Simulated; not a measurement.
Crystal: EuCd2As2.

```
Eu Cd As
1.0
     4.47037    0.00000    0.00000
    -2.23518    3.87145    0.00000
     0.00000    0.00000    7.27757
Eu Cd As
1 2 2
Direct
  0.00000 0.00000 0.00000
  0.33333 0.66667 0.63476
  0.66667 0.33333 0.36524
  0.33333 0.66667 0.24426
  0.66667 0.33333 0.75574
```

The cell is a database's computed one.

Program: an electronic-structure code. Alike in all runs: potentials or basis built-in PAW; spin collinear, ferromagnetic start; cell as given; cutoff (eV) 420; smearing fermi-dirac 0.05 eV. Hardware: 2 threads of AMD EPYC 7B13 (Zen 3), on a shared host.

Question: Order these runs on this cell by their wall time, lowest first.
A. task single point; level PBE; k mesh 4 × 4 × 2; mesh quality coarse
B. task single point; level wPBEh; k mesh 4 × 4 × 2; mesh quality coarse
C. task band structure; level PBEsol; k mesh 7 × 7 × 4; points for each segment of the path 14; mesh quality not flagged

Answer: A (5.6 s), C (39 s), B (98 s).

Caveats: some runs use coarse meshes; a cell with one magnetic atom can't hold antiferromagnetic order, which such compounds often take; the magnetic or orbital state may not be the lowest (some runs).
